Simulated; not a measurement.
Zr2Cu, DFT, LDA, all-electron PAW with datasets made for the crystal, scalar-relativistic, run on 1 thread of Arm Neoverse V1 on a shared host.

The cell comes from COD entry 1524981, which wasn't checked; take it as a given geometry. The listed cell was then made from it by scaling, straining or moving an atom.

Command: `dft run input.yaml --threads 1 --pin off --max-ram 4096MiB --backend cpu --events-out ev --progress --plain --runs-dir out`

```yaml
crystal:
  lattice:
    - [-1.6102, 1.6102, 5.703432]
    - [1.6102, -1.6102, 5.703432]
    - [1.6102, 1.6102, -5.703432]
  atoms:
    - { symbol: Zr, position: [0.34, 0.34, 0.0] }
    - { symbol: Zr, position: [0.66, 0.66, 0.0] }
    - { symbol: Cu, position: [0.0, 0.0, 0.0] }
kpoints:
  mp_grid: { grid: [14, 14, 14] }
scf:
  occupations: { method: fermi_dirac, width: 0.05 }
hamiltonian:
  xc: lda
  pseudopotentials: { kind: all_electron, datasets: crystal }
output:
  forces: true
  stress: true
  eigenvalues: true
  efg: { contact_densities: true }
```

Task: How large is the problem that the program sets up?

Result: 244 irreducible k-points, 487 plane waves at Γ, 27 bands.

Task: About how long does it take, and how much memory does it use?

Result: 66 s of wall time for 12 SCF iterations, with a peak of 1 GiB. Times on shared machines scatter by tens of per cent.

Task: And the same cell and mesh by frozen-core PAW, asked for forces, stress, eigenvalues, efg, write_density, write_potential, elf, on the same hardware?

Result: 31 s, peak memory 0.57 GiB.
